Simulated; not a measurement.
# ReB2: from the start to rest

Wanted: the geometry at rest of ReB2 (a database structure at a slightly changed volume), relaxing the atoms in a fixed cell, and its electronic structure there.

Program: an electronic-structure code. Level of theory: DFT, PBE, no spin polarisation, plane waves, PAW. These are calculated values, not measurements.

## 1. The cell

It takes space group P6_3/mmc (No. 194, hexagonal). Conventional cell: a = 2.938 Å, b = 2.938 Å, c = 7.576 Å, α = 90.00°, β = 90.00°, γ = 120.00°. Re (site symmetry -6m2) has 8 B at 2.26 to 2.28 Å as nearest neighbours. Around B (site symmetry 3m) lie 3 B at 1.85 Å and 4 Re at 2.26 to 2.28 Å.

The coordinates stand in the input below.

The first density is read from a saved solution for the starting cell.

## 2. The walk to rest

Contents of input.yaml:

```yaml
crystal:
  lattice:
    - [1.46906, 2.544483, 0.0]
    - [-1.46906, 2.544483, 0.0]
    - [0.0, 0.0, 7.576298]
  atoms:
    - { symbol: Re, position: [0.3333, 0.3334, 0.25] }
    - { symbol: Re, position: [0.6666, 0.6667, 0.75] }
    - { symbol: B, position: [0.3333, 0.3334, 0.548] }
    - { symbol: B, position: [0.6666, 0.6667, 0.048] }
    - { symbol: B, position: [0.3333, 0.3334, 0.952] }
    - { symbol: B, position: [0.6667, 0.6667, 0.452] }
  symmetry: { tolerance: 0.0003 }
kpoints:
  mp_grid: { grid: [11, 11, 4], shift: [0, 0, 0] }
magnetization:
  spin_polarized: false
scf:
  occupations: { method: fermi_dirac }
  lower_state_search: "off"
hamiltonian:
  pseudopotentials: { kind: paw }
  xc: pbe
basis:
  ecutwfc: 420
  fft_grid_basis: typed
relax:
  max_steps: 60
output:
  forces: true
  stress: true
  eigenvalues: true
  bader: true
  populations: true
  elf: true
  write_potential: true
  volumetric_format: npy
  dos:
    e_range: [-12, 8]
    de: 0.05
    projected: { site_lists: { B: [B], Re: [Re] } }
  write_density: true
checkpoint:
  read: saved_state
```

On the command line:

```console
$ dft run input.yaml --threads 2 --pin off --max-ram 3584MiB --backend cpu --events-out ev --progress --plain --runs-dir out
```

The log of the run, cut to the lines that bear on the results:

```text
Warning: the atoms were moved onto the symmetric positions of the space group found under crystal.symmetry.tolerance 3.0e-4 (fractional; no operation is sought that the atoms, as they stand in a round, miss by more than twice it, and no atom is moved by as much as it), and the run uses [...]
Warning: output.stress: scf.convergence.dr2_threshold = 1e-7 eV (the SCF's general default) is looser than the 6e-10 eV advised for a printed stress (1e-10 eV for each atom of the cell: 6). What an SCF threshold leaves in a stress goes as its square root, and in the free energy as the [...]
Warning: checkpoint.read: basis.xc_grid differs: saved 1, current 2 (points along each axis for each point of the dense box; where the key is left out runs that use forces, runs that use the stress, dielectric runs by a finite field, finite-displacement phonons, runs of [...]
Warning: RAYON_NUM_THREADS=2 ignored (pool sized by the plan → 2); use --threads N
[...]
Pseudopotentials: kind: paw
Pseudopotential: Re, paw, valence charge 15, recommended cutoff 420 eV (normal), Re.paw
Pseudopotential: B, paw, valence charge 3, recommended cutoff 420 eV (normal), B.paw
Functional definition: PBE
[...]
Crystal: 6 atoms, lattice volume = 56.640 Å³
Basis set: ecut = 420 eV, 1081 PW (Γ), exchange–correlation on 40×40×108 points (8 copies of the dense FFT grid, shifted against one another)
Bands: 27, of which v1, the nominal top of the filled ones, is band 21 counted from 1 (20 counted from 0)
Symmetry: 24 space group operations
Space group: P63/mmc (ITA 194), of the structure as read, at distance tolerance 1.2e-3 Å
k-points: 48 of 484
[...]
SCF iter   1: F=—  HF=-22362.370372 eV  |F-HF|=—  |Δ(HF+E_count)|=         —  Δρ=1.82e-3  dr2=2.40e-3  ethr=6.02e-6  ⟨swp⟩=2.3  Hψ=7750  notcnv=0
[...]
SCF iter   6: F=-22362.370412 eV  HF=-22362.370412 eV  |F-HF|=2.47e-10  |Δ(HF+E_count)|=   3.47e-9  Δρ=1.05e-6  dr2=4.95e-10  ethr=3.58e-11  ⟨swp⟩=5.4  Hψ=7084  notcnv=0
[...]
relax step   1: F+E_penalty+E_count = -22362.37041154 eV  Δ(F+E_penalty+E_count) = +0.000e0 eV  max|allowed force component| = 6.991e-2 eV/Å  Δτ_max = 0.0000 Å  (6 SCF iters, accepted)
[...]
```

## 3. More of the same log

Output, continued, cut to the lines that bear on the results:

```text
SCF iter   1: F=—  HF=-22362.370835 eV  |F-HF|=—  |Δ(HF+E_count)|=         —  Δρ=3.54e-4  dr2=1.27e-4  ethr=3.04e-7  ⟨swp⟩=1.1  Hψ=3752  notcnv=0
[...]
relax step   2: F+E_penalty+E_count = -22362.37077846 eV  Δ(F+E_penalty+E_count) = -3.669e-4 eV  max|allowed force component| = 2.927e-2 eV/Å  Δτ_max = 0.0018 Å  (6 SCF iters, dr2 threshold 3.05e-7 eV, accepted)
[...]
relax step   3: F+E_penalty+E_count = -22362.37085644 eV  Δ(F+E_penalty+E_count) = -7.798e-5 eV  max|allowed force component| = 1.296e-5 eV/Å  Δτ_max = 0.0013 Å  (6 SCF iters, accepted)
SCF converged after 6 iterations
Free energy (F): -22362.370856 eV
[...]
E sigma→0 (E₀):  -22362.347294 eV
Entropy (-TS):   -0.047126 eV (-7.854 meV/atom)
Fermi energy:    17.567307 eV
[...]
--- Forces (eV/Å), atoms counted from 1 ---
  atom   1  Re    -0.00000000     0.00000000     0.00000000
[...]
    - { symbol: Re, position: [0.6666666666666666, 0.6666666666666666, 0.75] }
    - { symbol: B, position: [0.3333333333333333, 0.3333333333333333, 0.5475801479525352] }
    - { symbol: B, position: [0.6666666666666666, 0.6666666666666666, 0.04758014795253502] }
    - { symbol: B, position: [0.3333333333333333, 0.3333333333333333, 0.952419852047465] }
    - { symbol: B, position: [0.6666666666666666, 0.6666666666666666, 0.452419852047465] }
--- Löwdin populations: 6 sites ---
  site symbol       q [e]
     0     Re     14.2042
     1     Re     14.2042
     2      B      3.3537
     3      B      3.3537
     4      B      3.3537
     5      B      3.3537
  spilling = 0.004207 (of n_electrons = 42.000000)
--- Bader charges: 6 sites ---
  site symbol  charge [e]  shift [e]
     0     Re      0.5302     0.0008
     1     Re      0.5302     0.0008
     2      B     -0.2651     0.0004
     3      B     -0.2651     0.0004
     4      B     -0.2651     0.0004
     5      B     -0.2651     0.0004
  estimated error of the sums over rays = 5.2e-4 e
```

Wall time 37 s (2 threads, shared host); peak memory 0.36 GiB.

The steps of the relaxation:

| step | energy from step 1 (eV/cell) | largest force component (eV/Å) |
| --- | --- | --- |
| 1 | 0.0000 | 0.0699 |
| 2 | -0.0004 | 0.0293 |
| 3 | -0.0004 | 0.0000 |

Step 1 is the start.

## 4. Density of states

Counts of states in windows (eV from the Fermi level; tetrahedra), total and projected:

| from | to | total | B s | B p | Re d |
| --- | --- | --- | --- | --- | --- |
| -4.5 | -4.0 | 1.59 | 0.06 | 0.68 | 0.82 |
| -4.0 | -3.5 | 2.27 | 0.09 | 1.02 | 1.08 |
| -3.5 | -3.0 | 1.73 | 0.04 | 0.79 | 0.85 |
| -3.0 | -2.5 | 1.91 | 0.02 | 0.71 | 1.11 |
| -2.5 | -2.0 | 2.33 | 0.05 | 0.75 | 1.43 |
| -2.0 | -1.5 | 1.51 | 0.03 | 0.65 | 0.77 |
| -1.5 | -1.0 | 0.25 | 0.00 | 0.07 | 0.17 |
| -1.0 | -0.5 | 0.84 | 0.00 | 0.14 | 0.68 |
| -0.5 | 0.0 | 0.98 | 0.00 | 0.15 | 0.81 |
| 0.0 | 0.5 | 0.56 | 0.00 | 0.13 | 0.42 |
| 0.5 | 1.0 | 0.49 | 0.01 | 0.13 | 0.34 |
| 1.0 | 1.5 | 0.51 | 0.01 | 0.14 | 0.35 |
| 1.5 | 2.0 | 0.89 | 0.03 | 0.25 | 0.57 |
| 2.0 | 2.5 | 1.07 | 0.03 | 0.31 | 0.70 |

## 5. Atomic charges

By element, from the tables in the log (a charge is positive for electrons lost): Löwdin charges also hold the electrons that the projection spills.

| element | atoms | Bader charge (e) | Bader volume (Å³) | Löwdin charge (e) |
| --- | --- | --- | --- | --- |
| Re | 2 | +0.53 | 13.7 | +0.80 |
| B | 4 | -0.27 | 7.3 | -0.35 |

Löwdin charges rest on a small set of atomic orbitals that misses 0.4 % of the electrons, so they need not add up to the cell's charge and can differ from Bader's even in sign.

## 6. Real-space fields

Maps in the plane spanned by b and c at height 0.333 along a (axes of the input's cell), one cell: b runs left to right (9 points from zero), c bottom to top (23 points), 90° apart. Inside the augmentation spheres the fields are the smooth ones.

Valence density. Ten steps from '0' (0.24 e/Å³) to '9' (6.92 e/Å³), finer at the low end (step k begins (100^(k/10) - 1)/99 of the way up):
```
243034211
234343211
234443222
333333333
421112455
421112455
322222344
233333222
234443211
244144211
244244211
234443222
233433222
233433222
246764222
379997322
489998422
479997422
368886322
235553222
233333222
234443222
244444222
```

ELF. Ten even steps from '0' (0.00) to '9' (0.74):
```
871017866
784148744
589898522
357875322
334443344
323332355
345654333
478987422
697579633
771017755
882028866
898689866
788888766
643334677
435653466
379997355
388388344
389698344
358985355
533333566
765556766
899899866
895259866
```

Atoms within 0.2 Å of the plane, in fractions of b and c: Re at (0.33, 0.25), B at (0.33, 0.55), B at (0.33, 0.95).

Along short contacts, where the density is least:

| contact | length (Å) | minimum at (fraction) | density (e/Å³) | ELF |
| --- | --- | --- | --- | --- |
| B3–B6 | 1.843 | none clear | – | – |
| Re1–B3 | 2.255 | 0.55 | 0.569 | 0.42 |

```
fraction  B3–B6  Re1–B3
     0.2   0.67    5.89
     0.3  0.765    2.93
     0.4  0.722    1.07
     0.5  0.688     0.6
     0.6  0.722   0.589
     0.7  0.765   0.709
     0.8   0.67   0.755
```

(Smooth valence density in e/Å³ at fractions of each contact.)

## 7. Outcome

| quantity | value |
| --- | --- |
| moves | 2 |
| energy gained | 0.1 meV/atom |
| largest move | 0.00 Å |
| space group (0.01 Å), before / after | P6_3/mmc / P6_3/mmc |
| pressure left in the fixed cell | -9.6 GPa |
| character | metal |
| density of states, mean within 0.25 eV of the Fermi level | 1.5 per eV per cell |
| Bader charges | Re +0.53, B -0.27 e |

What this shows: In the fixed cell the atoms end where they began within the cell. The fixed cell still holds a mean pressure of -9.6 GPa, so it would shrink if let free. The run held to 24 symmetry operations, so a lower structure without them is not ruled out. It is a metal; within 0.25 eV of the Fermi level the density of states averages 1.5 per eV per cell, mostly Re d (78 %) and B p (20 %). Re loses most charge (+0.53 e on average) and B gains most (-0.27 e).

Caveats: the SCF threshold is loose for a stress.
